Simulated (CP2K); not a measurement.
# NbRu (Pm-3m) in CP2K: reference runs

Reference runs on NbRu: the cell as given and a disturbed copy.

All numbers are computed with CP2K 2026.2; they aren't measurements. Logs are shortened: lines on timing, memory, paths and dates and some standing lists are left out, and cuts for length are marked.

### Step 1. The structure

The structure is cubic, space group Pm-3m (No. 221). Conventional cell: a = 3.184 Å, b = 3.184 Å, c = 3.184 Å, α = 90.00°, β = 90.00°, γ = 90.00°. Around Ru (site symmetry m-3m) lie 8 Nb at 2.76 Å. Nb (site symmetry m-3m) is surrounded by 8 Ru at 2.76 Å.

### Step 2. Single point, PBEsol

nbru_scf.inp

```
&GLOBAL
  PROJECT nbru_scf
  RUN_TYPE ENERGY_FORCE
  PRINT_LEVEL LOW
&END GLOBAL
&FORCE_EVAL
  METHOD QS
  STRESS_TENSOR ANALYTICAL
  &DFT
    BASIS_SET_FILE_NAME BASIS_MOLOPT_UZH
    POTENTIAL_FILE_NAME POTENTIAL_UZH
    &MGRID
      CUTOFF 450
      REL_CUTOFF 60
      NGRIDS 5
    &END MGRID
    &QS
      METHOD GPW
      EPS_DEFAULT 1.0E-10
    &END QS
    &KPOINTS
      SCHEME MONKHORST-PACK 8 8 8
      GAMMA_CENTERED T
      SYMMETRY T
      SYMMETRY_BACKEND SPGLIB
    &END KPOINTS
    &SCF
      SCF_GUESS ATOMIC
      EPS_SCF 1.0E-6
      MAX_SCF 100
      ADDED_MOS 16
      CHOLESKY OFF
      EPS_EIGVAL 1.0E-7
      &DIAGONALIZATION ON
        ALGORITHM STANDARD
      &END DIAGONALIZATION
      &MIXING ON
        METHOD BROYDEN_MIXING
        ALPHA 0.4
        BETA 1.5
        NBUFFER 8
      &END MIXING
      &SMEAR ON
        METHOD FERMI_DIRAC
        ELECTRONIC_TEMPERATURE [K] 580.226
      &END SMEAR
    &END SCF
    &XC
      &XC_FUNCTIONAL
        &GGA_X_PBE_SOL
        &END GGA_X_PBE_SOL
        &GGA_C_PBE_SOL
        &END GGA_C_PBE_SOL
      &END XC_FUNCTIONAL
    &END XC
    &PRINT
      &KPOINTS ON
      &END KPOINTS
      &MULLIKEN ON
      &END MULLIKEN
      &MO ON
        ENERGIES T
        OCCUPATION_NUMBERS T
        &EACH
          QS_SCF 0
        &END EACH
        ADD_LAST NUMERIC
      &END MO
      &LOWDIN ON
      &END LOWDIN
      &HIRSHFELD ON
        SHAPE_FUNCTION DENSITY
      &END HIRSHFELD
      &E_DENSITY_CUBE ON
        STRIDE 1
      &END E_DENSITY_CUBE
      &V_HARTREE_CUBE ON
        STRIDE 1
      &END V_HARTREE_CUBE
      &ELF_CUBE ON
        STRIDE 1
      &END ELF_CUBE
    &END PRINT
  &END DFT
  &SUBSYS
    &CELL
      ABC 3.1840000000 3.1840000000 3.1840000000
      ALPHA_BETA_GAMMA 90.0000000000 90.0000000000 90.0000000000
      PERIODIC XYZ
    &END CELL
    &COORD
      SCALED
      Ru  0.5000000000 0.5000000000 0.5000000000
      Nb  0.0000000000 0.0000000000 0.0000000000
    &END COORD
    &KIND Ru
      BASIS_SET TZVP-MOLOPT-PBE-GTH-q16
      POTENTIAL GTH-PBE-q16
    &END KIND
    &KIND Nb
      BASIS_SET TZVP-MOLOPT-PBE-GTH-q13
      POTENTIAL GTH-PBE-q13
    &END KIND
    &PRINT
      &ATOMIC_COORDINATES ON
      &END ATOMIC_COORDINATES
      &CELL ON
      &END CELL
    &END PRINT
  &END SUBSYS
  &PRINT
    &FORCES ON
    &END FORCES
    &STRESS_TENSOR ON
    &END STRESS_TENSOR
  &END PRINT
&END FORCE_EVAL
```

Potentials or basis: POTENTIAL_UZH Ru GTH-PBE-q16, Nb GTH-PBE-q13; TZVP-MOLOPT-PBE-GTH basis.

Command:

```bash
OMP_NUM_THREADS=1 cp2k.psmp -i nbru_scf.inp -o nbru_scf.out
```

nbru_scf.out:

```text

 CP2K| version string:                                       CP2K version 2026.2
 CP2K| Input file name                                              nbru_scf.inp

 GLOBAL| Force Environment number                                              1
 GLOBAL| Basis set file name                                    BASIS_MOLOPT_UZH
 GLOBAL| Potential file name                                       POTENTIAL_UZH
 GLOBAL| MM Potential file name                                     MM_POTENTIAL
 GLOBAL| Coordinate file name                                      __STD_INPUT__
 GLOBAL| Method name                                                        CP2K
 GLOBAL| Project name                                                   nbru_scf
 GLOBAL| Run type                                                   ENERGY_FORCE
 GLOBAL| FFT library                                                       FFTW3
[... 8 lines left out ...]
 GLOBAL| CPU model name                                                  UNKNOWN

 CELL| Volume [angstrom^3]:                                            32.278934
 CELL| Vector a [angstrom]:       3.184     0.000     0.000   |a| =     3.184000
 CELL| Vector b [angstrom]:       0.000     3.184     0.000   |b| =     3.184000
 CELL| Vector c [angstrom]:       0.000     0.000     3.184   |c| =     3.184000
 CELL| Angle (b,c), alpha [degree]:                                    90.000000
 CELL| Angle (a,c), beta  [degree]:                                    90.000000
 CELL| Angle (a,b), gamma [degree]:                                    90.000000
 CELL| Numerically orthorhombic:                                             YES
 CELL| Periodicity                                                           XYZ

 CELL_REF| Volume [angstrom^3]:                                        32.278934
 CELL_REF| Vector a [angstrom     3.184     0.000     0.000   |a| =     3.184000
 CELL_REF| Vector b [angstrom     0.000     3.184     0.000   |b| =     3.184000
 CELL_REF| Vector c [angstrom     0.000     0.000     3.184   |c| =     3.184000
 CELL_REF| Angle (b,c), alpha [degree]:                                90.000000
 CELL_REF| Angle (a,c), beta  [degree]:                                90.000000
 CELL_REF| Angle (a,b), gamma [degree]:                                90.000000
 CELL_REF| Numerically orthorhombic:                                         YES
 CELL_REF| Periodicity                                                       XYZ

[... 8 lines left out ...]
 TOTAL NUMBERS AND MAXIMUM NUMBERS

  Total number of            - Atomic kinds:                                   2
                             - Atoms:                                          2
                             - Shell sets:                                     2
                             - Shells:                                        22
                             - Primitive Cartesian functions:                 13
                             - Cartesian basis functions:                     82
                             - Spherical basis functions:                     70

  Maximum angular momentum of- Orbital basis functions:                        3
                             - Local part of the GTH pseudopotential:          2
                             - Non-local part of the GTH pseudopotential:      4

 MODULE QUICKSTEP: ATOMIC COORDINATES IN ANGSTROM

   Atom Kind Element         X             Y             Z       Z(eff)     Mass
      1    1 Ru   44      1.592000      1.592000      1.592000  16.0000 101.0700
      2    2 Nb   41      0.000000      0.000000      0.000000  13.0000  92.9064

 SCF PARAMETERS         Density guess:                                    ATOMIC
                        --------------------------------------------------------
                        max_scf:                                             100
[... 7 lines left out ...]
                        --------------------------------------------------------
                        level_shift [a.u.]:                             0.000000
                        added MOs                                        16    0
                        --------------------------------------------------------
                        Mixing method:                            BROYDEN_MIXING
[... 11 lines left out ...]
 *******************************************************************************
 BRILLOUIN| K-point scheme                                        Monkhorst-Pack
 BRILLOUIN| K-Point grid                                             8    8    8
 BRILLOUIN| Gamma-centered k-point mesh                                     ON
 BRILLOUIN| K-point symmetry accuracy                               0.100000E-05
 BRILLOUIN| K-Point point group symmetrization                                ON
 BRILLOUIN| Symmetry backend                                             SPGLIB
 BRILLOUIN| Symmetry reduction method                                    SPGLIB
 BRILLOUIN| Wavefunction type                                            COMPLEX
 BRILLOUIN| List of Kpoints [2 Pi/Bohr]                                       35
 BRILLOUIN| Number           Weight            X              Y              Z
 BRILLOUIN|     1           0.01562       -0.37500       -0.37500       -0.37500
 BRILLOUIN|     2           0.04688       -0.37500       -0.37500       -0.25000
 BRILLOUIN|     3           0.04688       -0.37500       -0.37500       -0.12500
 BRILLOUIN|     4           0.02344       -0.37500       -0.37500        0.00000
 BRILLOUIN|     5           0.02344       -0.37500       -0.37500        0.50000
 BRILLOUIN|     6           0.04688       -0.37500       -0.25000       -0.25000
[... 27 lines left out ...]
 BRILLOUIN|    34           0.00586        0.00000        0.50000        0.50000
 BRILLOUIN|    35           0.00195        0.50000        0.50000        0.50000
 *******************************************************************************

 Extrapolation method: initial_guess

 Number of electrons:                                                         29
 Number of occupied orbitals:                                                 15
 Number of molecular orbitals:                                                31

 Number of orbital functions:                                                 70
 Number of independent orbital functions:                                     70

 SCF WAVEFUNCTION OPTIMIZATION

  Step     Update method      Time    Convergence         Total energy    Change
  ------------------------------------------------------------------------------
     1 NoMix/Diag. 0.40E+00    6.1     0.77400680      -151.2725126700 -1.51E+02
     2 Broy./Diag. 0.40E+00    4.6     0.07050756      -153.0389672510 -1.77E+00
     3 Broy./Diag. 0.40E+00    4.6     0.11880421      -151.5973452578  1.44E+00
     4 Broy./Diag. 0.40E+00    4.6     0.01604564      -150.6022894491  9.95E-01
     5 Broy./Diag. 0.40E+00    4.6     0.01109600      -150.6695219843 -6.72E-02
     6 Broy./Diag. 0.40E+00    4.6     0.00466802      -150.6569660127  1.26E-02
     7 Broy./Diag. 0.40E+00    4.6     0.00068366      -150.6663738485 -9.41E-03
     8 Broy./Diag. 0.40E+00    4.6     0.00030870      -150.6667322832 -3.58E-04
     9 Broy./Diag. 0.40E+00    4.5     0.00005054      -150.6654207927  1.31E-03
    10 Broy./Diag. 0.40E+00    4.6     0.00001252      -150.6654048321  1.60E-05
    11 Broy./Diag. 0.40E+00    4.6     0.00000220      -150.6653754748  2.94E-05
    12 Broy./Diag. 0.40E+00    4.6     0.00000059      -150.6653828969 -7.42E-06

  *** SCF run converged in    12 steps ***

  Electronic density on regular grids:        -29.0000000003       -0.0000000003
  Core density on regular grids:               28.9999999984       -0.0000000016
  Total charge density on r-space grids:       -0.0000000018
  Total charge density g-space grids:          -0.0000000018

  Overlap energy of the core charge distribution:               0.00000000000002
  Self energy of the core charge distribution:               -274.72557586637828
  Core Hamiltonian energy:                                     63.39403009183240
  Hartree energy:                                              77.37745529240973
  Exchange-correlation energy:                                -16.71015314983428
  Electronic entropic energy:                                  -0.00113926495589
  Fermi energy:                                                 0.60652275356439

  Total energy:                                              -150.66538289692929
  Total energy (extrapolated to T->0):                       -150.66481326445134

 MO| EIGENVALUES AND OCCUPATION NUMBERS FOR K POINT 1
 MO|
 MO|  Index      Eigenvalue [a.u.]        Eigenvalue [eV]             Occupation
 MO|      1              -2.073257             -56.416191               2.000000
 MO|      2              -1.425628             -38.793322               2.000000
 MO|      3              -0.976448             -26.570508               2.000000
 MO|      4              -0.976348             -26.567786               2.000000
 MO|      5              -0.976348             -26.567786               2.000000
 MO|      6              -0.555110             -15.105310               2.000000
[... 504 lines left out ...]
 MO|     30               1.555145              42.317659               0.000000
 MO|     31               1.559696              42.441496               0.000000
 MO| Sum:                                                              28.245663
 MO| E(Fermi):            0.606523 a.u.         16.504323 eV

 [... the levels of further k-points ...]

 The electron density is written in Cube    file format to the file:

 nbru_scf-ELECTRON_DENSITY-1_0.cube

 !-----------------------------------------------------------------------------!
                     Mulliken Population Analysis

 #  Atom  Element  Kind  Atomic population                           Net charge
       1     Ru       1         16.521956                             -0.521956
       2     Nb       2         12.478044                              0.521956
 # Total charge                             29.000000                  0.000000

 !-----------------------------------------------------------------------------!

 !-----------------------------------------------------------------------------!
                           Hirshfeld Charges

  #Atom  Element  Kind  Ref Charge     Population                    Net charge
      1       Ru     1      16.000         16.112                        -0.112
      2       Nb     2      13.000         12.888                         0.112

  Total Charge                                                            0.000
 !-----------------------------------------------------------------------------!

 LOWDIN POPULATION ANALYSIS

 #  Atom  Element  Kind  Atomic population                           Net charge
       1     Ru       1         16.038201                             -0.038201
       2     Nb       2         12.961799                              0.038201
 # Total charge                             29.000000                  0.000000

               ----- ELF is computed on the real space grid -----

 ELF is written in Cube    file format to the file:

 nbru_scf-ELF_S1-1_0.cube

 ENERGY| Total FORCE_EVAL ( QS ) energy [hartree]           -150.665385788425681

 FORCES| Atomic forces [hartree/bohr]
 FORCES|   Atom     x               y               z               |f|
 FORCES|      1  1.86221295E-11  1.84772734E-11  1.74910764E-11   3.15298444E-11
 FORCES|      2  3.85248055E-10  3.85375575E-10  3.86356373E-10   6.67983267E-10
 FORCES| Sum     4.03870184E-10  4.03852848E-10  4.03847450E-10
 FORCES| Total atomic force                                       6.99500544E-10

 STRESS| Analytical stress tensor [bar]
 STRESS|                        x                   y                   z
 STRESS|      x       -7.23967135576E+04   2.53891697708E-04   2.54902122894E-04
 STRESS|      y        2.53891697708E-04  -7.23967131686E+04   2.52126160751E-04
 STRESS|      z        2.54902122894E-04   2.52126160751E-04  -7.23967238718E+04
 STRESS| 1/3 Trace                                            -7.23967168660E+04
 STRESS| Determinant                                          -3.79451798140E+14

 STRESS| Eigenvectors and eigenvalues of the analytical stress tensor [bar]
 STRESS|                        1                   2                   3
 STRESS| Eigenvalues  -7.23967238838E+04  -7.23967136816E+04  -7.23967130327E+04
 STRESS|      x          -0.024117888096      0.896623847425      0.442135729955
 STRESS|      y          -0.022940425150     -0.442644286338      0.896403800007
 STRESS|      z           0.999445878659      0.011476584918      0.031244577624
```

It took 78 s on 1 thread of Arm Neoverse V2, shared host; peak memory 0.37 GiB.

What came out:

```
Free energy            : -4099.8136 eV
Pressure               : -7.2 GPa
Band gap on the k mesh : none (metal or under the smearing width)
Mulliken charges       : Ru -0.52; Nb +0.52 e
Hirshfeld charges      : Ru -0.11; Nb +0.11 e
```

Levels at points of the mesh, in eV from the Fermi level:
```
           k point  band 12  band 13  band 14  band 15  band 16  band 17
(0.00, 0.00, 0.00)    -2.29    -2.29    -2.29     0.84     0.84     3.46
(0.00, 0.00, 0.50)    -2.39    -2.19    -2.19    -1.28    -0.28    -0.28
(0.00, 0.50, 0.50)    -3.96    -0.24     0.09     1.07     1.07     1.35
(0.50, 0.50, 0.50)    -2.93    -2.93    -2.93    -0.18    -0.18     3.40
```

Caveat: Mulliken charges move with the basis; the potentials were made for another functional, which shifts forces and pressure; the basis of atomic orbitals isn't converged, which shifts pressures, moduli and gaps.

### Step 3. Single point, PBEsol (atoms moved at random, drawn with an rms of 0.05 Å)

nbru_scf.inp: that of step 2 with these lines changed.

```diff
@@ -86,4 +86,5 @@
     &CELL
-      ABC 3.1840000000 3.1840000000 3.1840000000
-      ALPHA_BETA_GAMMA 90.0000000000 90.0000000000 90.0000000000
+      A 3.1840000000 0.0000000000 0.0000000000
+      B 0.0000000000 3.1840000000 0.0000000000
+      C 0.0000000000 0.0000000000 3.1840000000
       PERIODIC XYZ
@@ -91,5 +92,4 @@
     &COORD
-      SCALED
-      Ru  0.5000000000 0.5000000000 0.5000000000
-      Nb  0.0000000000 0.0000000000 0.0000000000
+      Ru  1.6034241920 1.6182361600 1.6220728800
+      Nb  0.0270321600 -0.0003056640 0.0030279840
     &END COORD
```

Potentials or basis: POTENTIAL_UZH Ru GTH-PBE-q16, Nb GTH-PBE-q13; TZVP-MOLOPT-PBE-GTH basis.

Command:

```bash
OMP_NUM_THREADS=1 cp2k.psmp -i nbru_scf.inp -o nbru_scf.out
```

It took 1.9 min on 1 thread of Arm Neoverse V2, shared host; peak memory 0.45 GiB.

It converged, with:

- Free energy: -4099.8121 eV
- Pressure: -7.1 GPa
- Largest force: 0.075 eV/Å
- Band gap on the k mesh: none (metal or under the smearing width)
- Mulliken charges: Ru -0.52; Nb +0.52 e
- Hirshfeld charges: Ru -0.11; Nb +0.11 e

Forces on the atoms (eV/Å):
```
Ru   0.029 -0.049 -0.050
Nb  -0.029  0.049  0.050
```

Levels at points of the mesh, in eV from the Fermi level:
| k point | band 12 | band 13 | band 14 | band 15 | band 16 | band 17 |
| --- | --- | --- | --- | --- | --- | --- |
| (0.00, 0.00, 0.00) | -2.29 | -2.28 | -2.28 | 0.84 | 0.84 | 3.46 |
| (0.00, 0.00, 0.50) | -2.45 | -2.19 | -2.10 | -1.30 | -0.26 | -0.25 |
| (0.00, 0.50, 0.00) | -2.45 | -2.19 | -2.10 | -1.30 | -0.26 | -0.25 |
| (0.00, 0.50, 0.50) | -3.95 | -0.24 | 0.09 | 1.05 | 1.08 | 1.40 |
| (0.50, 0.00, 0.00) | -2.49 | -2.19 | -2.07 | -1.30 | -0.26 | -0.24 |
| (0.50, 0.00, 0.50) | -3.95 | -0.24 | 0.09 | 1.05 | 1.08 | 1.39 |
| (0.50, 0.50, 0.00) | -3.95 | -0.24 | 0.09 | 1.05 | 1.08 | 1.38 |
| (0.50, 0.50, 0.50) | -2.92 | -2.92 | -2.91 | -0.17 | -0.17 | 3.40 |

Caveat: Mulliken charges move with the basis; the potentials were made for another functional, which shifts forces and pressure; the basis of atomic orbitals isn't converged, which shifts pressures, moduli and gaps.
